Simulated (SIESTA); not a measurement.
BaC2: equation of state with PBEsol

Crystal: BaC2.

```
CELL_PARAMETERS angstrom
-2.20352 2.20352 3.63449
2.20352 -2.20352 3.63449
2.20352 2.20352 -3.63449
ATOMIC_POSITIONS crystal
Ba 0.00000 0.00000 0.00000
C 0.41299 0.41299 0.00000
C 0.58701 0.58701 0.00000
```

The cell comes from a database or a generator and needn't be the stable form of this composition.

- Program: SIESTA 5.4.2
- Task: equation of state
- Functional: PBEsol
- Potentials or basis: PseudoDojo 0.4 standard (PBEsol files)
- Basis: DZP (energy shift 0.003 Ry; two zetas on semicore shells; d shell added on Ba)
- Grid cutoff: 500 Ry
- Energy shift: 0.003 Ry
- k mesh: 9 × 9 × 9
- Occupations: fermi-dirac, width 0.05 eV
- Spin: no spin polarisation

The equilibrium volume is 23.94 Å³/atom, the bulk modulus at fixed shape and positions is 66 GPa and the pressure derivative of the bulk modulus is 3.8.

Energy against volume, from the lowest point:
```tsv
volume (Å³/atom)	energy (meV/atom)
22.118	32.58
22.589	17.36
23.059	7.15
23.530	1.50
24.000	0.00
24.471	2.28
24.942	8.00
```

All runs of the series together: 4.1 min on 1 thread of Arm Neoverse V2, on a shared host.

Caveat: this set's barium file shifts pressures by up to 1 GPa against other sets; the cell was scaled at fixed shape and fractional positions, which overstates the stiffness of a crystal with free parameters, most of all of layers and chains; the basis of atomic orbitals isn't converged, which shifts pressures, moduli and gaps. Spin-orbit coupling is left out, which matters for the levels of Ba.
